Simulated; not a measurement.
ZnGeAs2:

```
As Ge Zn
1.0
    -2.83500    2.83500    5.57500
     2.83500   -2.83500    5.57500
     2.83500    2.83500   -5.57500
As Ge Zn
4 2 2
Direct
  0.13900 0.62500 0.01400
  0.87500 0.86100 0.48600
  0.61100 0.12500 0.98600
  0.37500 0.38900 0.51400
  0.25000 0.75000 0.50000
  0.50000 0.50000 0.00000
  0.75000 0.25000 0.50000
  0.00000 0.00000 0.00000
```

Base run:

- Program: an electronic-structure code
- Functional: PBEsol
- Potentials or basis: all-electron LAPW, scalar-relativistic
- Cutoff: 305 eV (chosen from the basis error)
- Basis error allowed: 0.002 eV/atom
- k mesh: 7 × 7 × 7
- Occupations: fermi-dirac, width 0.05 eV
- Spin: no spin polarisation

Its results: band gap on the k mesh 0.27 eV, direct; pressure 0.5 GPa; largest force 0.871 eV/Å.

Task: The run is repeated on the same cell with these changes: functional from PBEsol to LDA. What comes out?

Result: Band gap on the k mesh 0.13 eV, direct; pressure -1.5 GPa; largest force 0.883 eV/Å.

LDA binds more tightly than PBEsol, so the same cell stands under less pressure.

Wall time of the runs with 8 atoms in the input: LDA band structure, 3.6 min; PBEsol band structure, 3.7 min. They ran on 4 threads of AMD EPYC 7R43 (Zen 3). Each time covers all that its run computed. The hosts were shared, so the times are rough. The program was a development build.
